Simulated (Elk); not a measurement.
**Band table of HfTe$_{2}$**

```
cell (Å)
  3.9924 0.0000 0.0000
  -1.9962 3.4575 0.0000
  0.0000 0.0000 7.0324
atom  nuclear charge  fractional position
  1  72.00  0.0000 0.0000 0.0000
  2  52.00  0.3333 0.6667 0.2473
  3  52.00  0.6667 0.3333 0.7527
```

The cell is Materials Project entry mp-32887, used as a structure alone.

All numbers are PBE results (scalar-relativistic) from Elk 11.2.3 (with local patches), with a Γ-centred 9×9×5 k mesh, Fermi–Dirac smearing of 0.054 eV, R·Kmax = 7.5, lmax = 8, sphere radii Hf 2.68, Te 2.49 bohr, no spin polarisation. Methods: all-electron APW+lo with Dirac cores.

Spin–orbit coupling is left out of the bands (the Dirac cores keep it), which matters for the heavy atoms. Elk's basis wasn't converged run by run.

Path points, in fractions of the reciprocal vectors: Γ (0.000, 0.000, 0.000), M (0.500, 0.000, 0.000), K (0.333, 0.333, 0.000), A (0.000, 0.000, 0.500), L (0.500, 0.000, 0.500), H (0.333, 0.333, 0.500). Levels in eV from the Fermi level; bands 15 to 37, counted from the lowest band of the run. The gap is zero.

```
# k(1/Å) point b15 b16 b17 b18 b19 b20 b21 b22 b23 b24 b25 b26 b27 b28 b29 b30 b31 b32 b33 b34 b35 b36 b37
0.000 Γ -12.94 -12.92 -12.92 -12.90 -12.90 -12.90 -12.90 -12.06 -10.77 -4.94 -2.20 -2.20 -0.22 0.31 0.31 0.86 0.89 0.89 4.00 4.00 4.16 4.39 7.30
0.114 - -12.94 -12.92 -12.92 -12.90 -12.90 -12.90 -12.90 -12.02 -10.76 -4.89 -2.30 -2.18 -0.22 -0.18 0.06 0.84 1.13 1.15 3.71 3.97 4.41 4.83 7.17
0.227 - -12.94 -12.92 -12.91 -12.90 -12.90 -12.90 -12.90 -11.90 -10.73 -4.74 -2.56 -2.15 -1.06 -0.32 -0.21 0.74 1.42 1.49 3.50 3.93 5.02 5.43 6.99
0.341 - -12.93 -12.92 -12.91 -12.90 -12.90 -12.90 -12.90 -11.72 -10.69 -4.51 -2.88 -2.10 -1.95 -0.67 -0.40 0.59 1.66 1.78 3.58 3.96 5.61 5.72 7.07
0.454 - -12.93 -12.92 -12.91 -12.90 -12.90 -12.90 -12.90 -11.48 -10.64 -4.22 -3.20 -2.72 -2.08 -0.95 -0.77 0.43 1.91 1.97 3.87 4.09 5.26 6.03 6.82
0.568 - -12.93 -12.92 -12.91 -12.90 -12.90 -12.90 -12.90 -11.21 -10.59 -4.11 -3.45 -3.17 -2.09 -1.23 -1.13 0.30 2.11 2.18 3.99 4.28 4.94 5.72 6.81
0.681 - -12.93 -12.92 -12.91 -12.90 -12.90 -12.90 -12.89 -10.96 -10.55 -4.49 -3.36 -3.20 -2.14 -1.68 -1.22 0.20 2.22 2.39 3.61 4.46 5.14 5.43 6.82
0.795 - -12.93 -12.92 -12.92 -12.90 -12.90 -12.90 -12.89 -10.76 -10.53 -4.86 -3.43 -2.85 -2.18 -2.08 -1.26 0.14 2.31 2.41 3.41 4.58 4.87 5.75 6.91
0.909 M -12.93 -12.92 -12.92 -12.90 -12.90 -12.90 -12.89 -10.69 -10.52 -4.99 -3.45 -2.60 -2.33 -2.20 -1.27 0.12 2.35 2.35 3.43 4.62 4.71 5.94 7.00
1.025 - -12.93 -12.92 -12.91 -12.90 -12.90 -12.90 -12.90 -10.67 -10.52 -4.95 -3.45 -2.58 -2.43 -2.12 -1.68 0.47 2.31 2.33 3.45 4.12 5.30 5.84 6.55
1.142 - -12.93 -12.92 -12.91 -12.90 -12.90 -12.90 -12.90 -10.61 -10.50 -4.80 -3.48 -2.57 -2.52 -2.32 -2.08 1.00 2.22 2.32 3.52 3.69 5.25 6.01 6.85
1.258 - -12.93 -12.92 -12.91 -12.90 -12.90 -12.90 -12.90 -10.54 -10.49 -4.59 -3.53 -3.11 -2.52 -2.37 -2.13 1.33 2.16 2.35 3.43 3.62 4.59 6.74 7.52
1.375 - -12.93 -12.92 -12.91 -12.90 -12.90 -12.90 -12.90 -10.48 -10.48 -4.39 -3.58 -3.54 -2.42 -2.33 -2.24 1.40 2.26 2.35 3.42 3.62 4.14 7.40 7.81
1.433 K -12.93 -12.92 -12.90 -12.90 -12.90 -12.90 -12.90 -10.48 -10.48 -4.36 -3.60 -3.60 -2.35 -2.35 -2.29 1.39 2.32 2.32 3.51 3.51 4.09 7.64 7.64
1.492 - -12.93 -12.92 -12.91 -12.90 -12.90 -12.90 -12.90 -10.49 -10.48 -4.38 -3.61 -3.53 -2.41 -2.37 -2.21 1.40 2.27 2.34 3.39 3.67 4.11 7.44 7.78
1.608 - -12.93 -12.92 -12.91 -12.90 -12.90 -12.90 -12.90 -10.58 -10.49 -4.40 -3.59 -3.22 -2.63 -2.41 -1.95 1.43 2.15 2.28 3.25 4.09 4.25 7.09 7.68
1.725 - -12.93 -12.92 -12.91 -12.90 -12.90 -12.90 -12.90 -10.77 -10.52 -4.23 -3.53 -3.03 -2.78 -2.31 -1.63 1.31 2.03 2.36 3.16 4.48 4.54 6.94 7.26
1.841 - -12.93 -12.92 -12.91 -12.91 -12.90 -12.90 -12.90 -11.03 -10.56 -3.94 -3.42 -3.30 -2.47 -2.08 -1.26 1.07 1.90 2.46 3.10 4.81 4.90 6.85 6.88
1.958 - -12.93 -12.92 -12.91 -12.91 -12.90 -12.90 -12.90 -11.31 -10.61 -4.01 -3.25 -3.05 -2.22 -1.71 -0.87 0.90 1.76 2.29 3.22 4.58 5.53 6.69 6.89
2.074 - -12.93 -12.92 -12.91 -12.91 -12.90 -12.90 -12.90 -11.58 -10.66 -4.33 -3.02 -2.40 -2.07 -1.25 -0.50 0.83 1.62 1.99 3.44 4.06 5.91 6.59 6.67
2.191 - -12.94 -12.92 -12.91 -12.90 -12.90 -12.90 -12.90 -11.81 -10.71 -4.61 -2.73 -2.15 -1.48 -0.74 -0.25 0.84 1.47 1.68 3.66 3.68 5.44 5.89 6.89
2.308 - -12.94 -12.92 -12.91 -12.90 -12.90 -12.90 -12.90 -11.97 -10.74 -4.82 -2.43 -2.17 -0.62 -0.25 -0.14 0.86 1.24 1.36 3.61 3.88 4.74 5.18 7.06
2.424 - -12.94 -12.92 -12.92 -12.90 -12.90 -12.90 -12.90 -12.05 -10.76 -4.92 -2.22 -2.19 -0.21 0.13 0.22 0.87 0.96 1.00 3.88 3.99 4.23 4.55 7.26
2.482 Γ -12.94 -12.92 -12.92 -12.90 -12.90 -12.90 -12.90 -12.06 -10.77 -4.94 -2.20 -2.20 -0.22 0.31 0.31 0.86 0.89 0.89 4.00 4.00 4.16 4.39 7.30
2.538 - -12.94 -12.92 -12.92 -12.90 -12.90 -12.90 -12.90 -12.06 -10.78 -4.91 -2.19 -2.19 -0.32 0.30 0.30 0.89 0.89 0.91 4.01 4.01 4.21 4.41 7.30
2.650 - -12.94 -12.92 -12.92 -12.90 -12.90 -12.90 -12.90 -12.02 -10.85 -4.70 -2.18 -2.18 -0.89 0.27 0.27 0.89 0.89 1.12 4.10 4.10 4.41 4.70 7.32
2.762 - -12.94 -12.92 -12.92 -12.90 -12.90 -12.90 -12.90 -11.95 -10.97 -4.35 -2.17 -2.17 -1.57 0.22 0.22 0.88 0.88 1.27 4.22 4.22 4.52 5.38 7.31
2.873 - -12.94 -12.92 -12.92 -12.90 -12.90 -12.90 -12.90 -11.89 -11.06 -4.00 -2.16 -2.16 -2.10 0.18 0.18 0.88 0.88 1.33 4.31 4.31 4.59 5.97 7.29
2.929 A -12.94 -12.92 -12.92 -12.90 -12.90 -12.90 -12.90 -11.88 -11.07 -3.94 -2.18 -2.16 -2.16 0.18 0.18 0.88 0.88 1.33 4.33 4.33 4.60 6.06 7.29
2.990 - -12.94 -12.92 -12.92 -12.90 -12.90 -12.90 -12.90 -11.87 -11.07 -3.93 -2.38 -2.16 -1.97 0.01 0.10 0.92 0.96 1.41 4.16 4.30 4.75 6.10 7.19
3.111 - -12.94 -12.92 -12.92 -12.90 -12.90 -12.90 -12.90 -11.78 -11.04 -3.84 -2.80 -2.13 -1.62 -0.78 -0.26 0.90 1.33 1.86 3.63 4.15 5.26 6.33 6.72
3.232 - -12.94 -12.92 -12.91 -12.90 -12.90 -12.90 -12.90 -11.61 -10.97 -3.70 -3.20 -2.10 -1.65 -1.39 -0.62 0.74 1.71 2.25 3.22 3.98 5.52 6.23 6.69
3.353 - -12.93 -12.92 -12.91 -12.91 -12.90 -12.90 -12.90 -11.38 -10.89 -3.66 -3.49 -2.34 -2.09 -1.33 -0.88 0.49 2.00 2.39 3.25 3.89 5.04 5.95 6.98
3.474 - -12.93 -12.92 -12.91 -12.90 -12.90 -12.90 -12.90 -11.12 -10.78 -4.02 -3.67 -2.55 -2.14 -1.41 -1.01 0.25 2.17 2.40 3.63 3.91 4.45 5.36 7.03
3.595 - -12.93 -12.92 -12.91 -12.90 -12.90 -12.90 -12.90 -10.91 -10.65 -4.53 -3.82 -2.50 -2.23 -1.49 -1.05 0.08 2.26 2.42 3.94 3.97 4.15 4.81 6.51
3.717 - -12.93 -12.92 -12.91 -12.90 -12.90 -12.90 -12.89 -10.79 -10.50 -4.92 -3.89 -2.53 -2.30 -1.41 -1.05 -0.03 2.32 2.39 3.74 4.03 4.20 4.83 5.93
3.838 L -12.93 -12.92 -12.92 -12.90 -12.90 -12.90 -12.89 -10.76 -10.43 -5.07 -3.90 -2.57 -2.33 -1.34 -1.04 -0.07 2.34 2.36 3.79 3.95 4.05 5.31 5.44
3.954 - -12.93 -12.92 -12.91 -12.90 -12.90 -12.90 -12.89 -10.74 -10.43 -5.01 -3.88 -2.57 -2.38 -1.43 -1.39 0.22 2.33 2.35 3.79 3.95 4.15 5.42 5.75
4.071 - -12.93 -12.92 -12.91 -12.90 -12.90 -12.90 -12.90 -10.67 -10.43 -4.84 -3.84 -2.68 -2.50 -1.98 -1.56 0.64 2.25 2.28 3.55 4.37 4.60 5.37 6.65
4.188 - -12.93 -12.92 -12.91 -12.90 -12.90 -12.90 -12.90 -10.58 -10.44 -4.57 -3.80 -3.15 -2.63 -2.11 -1.78 1.04 2.04 2.15 3.63 4.68 5.20 5.46 6.80
4.304 - -12.93 -12.92 -12.91 -12.90 -12.90 -12.90 -12.90 -10.50 -10.46 -4.25 -3.77 -3.67 -2.70 -2.04 -1.96 1.41 1.83 1.95 3.99 4.45 5.78 5.89 6.32
4.362 H -12.93 -12.92 -12.90 -12.90 -12.90 -12.90 -12.90 -10.48 -10.48 -4.16 -3.78 -3.78 -2.71 -2.01 -2.01 1.48 1.84 1.84 4.23 4.23 5.84 6.20 6.20
4.421 - -12.93 -12.92 -12.91 -12.90 -12.90 -12.90 -12.90 -10.50 -10.47 -4.23 -3.79 -3.66 -2.70 -2.02 -1.99 1.44 1.75 1.99 3.98 4.46 5.80 6.00 6.17
4.537 - -12.93 -12.92 -12.91 -12.90 -12.90 -12.90 -12.90 -10.55 -10.52 -4.38 -3.83 -3.23 -2.62 -2.03 -1.92 1.35 1.59 2.28 3.55 4.71 5.64 5.81 6.17
4.654 - -12.93 -12.92 -12.91 -12.90 -12.90 -12.90 -12.90 -10.66 -10.63 -4.31 -3.86 -2.78 -2.43 -2.19 -1.71 1.33 1.47 2.36 3.38 4.46 5.59 6.21 6.23
4.770 - -12.93 -12.92 -12.91 -12.91 -12.90 -12.90 -12.90 -10.89 -10.72 -4.05 -3.82 -2.40 -2.39 -2.14 -1.48 1.26 1.41 2.40 3.33 4.06 5.64 6.50 6.75
4.887 - -12.93 -12.92 -12.91 -12.91 -12.90 -12.90 -12.90 -11.15 -10.81 -3.72 -3.69 -2.53 -2.11 -1.77 -1.29 1.13 1.42 2.59 3.24 3.65 5.76 6.80 6.92
5.004 - -12.93 -12.92 -12.91 -12.91 -12.90 -12.90 -12.90 -11.41 -10.90 -3.60 -3.46 -2.34 -1.91 -1.39 -1.17 1.06 1.48 2.59 3.34 3.37 5.96 6.53 7.15
5.120 - -12.94 -12.92 -12.91 -12.90 -12.90 -12.90 -12.90 -11.63 -10.98 -3.71 -3.15 -2.14 -1.46 -1.40 -0.77 1.03 1.44 2.29 3.34 3.76 5.89 6.23 6.97
5.237 - -12.94 -12.92 -12.92 -12.90 -12.90 -12.90 -12.90 -11.79 -11.04 -3.85 -2.78 -2.14 -1.64 -0.70 -0.29 1.01 1.21 1.85 3.68 4.12 5.26 6.33 6.83
5.353 - -12.94 -12.92 -12.92 -12.90 -12.90 -12.90 -12.90 -11.87 -11.07 -3.93 -2.37 -2.16 -1.98 0.02 0.10 0.93 0.93 1.41 4.17 4.30 4.75 6.10 7.20
5.412 A -12.94 -12.92 -12.92 -12.90 -12.90 -12.90 -12.90 -11.88 -11.07 -3.94 -2.18 -2.16 -2.16 0.18 0.18 0.88 0.88 1.33 4.33 4.33 4.60 6.06 7.29
```

Time and hardware: the Elk run behind this (3 atoms in its input) took 49 s of wall time on one thread of Intel Xeon Gold 6455B (Sapphire Rapids). Launch command: `OMP_NUM_THREADS=1 elk`. The host was shared, so the time is rough.
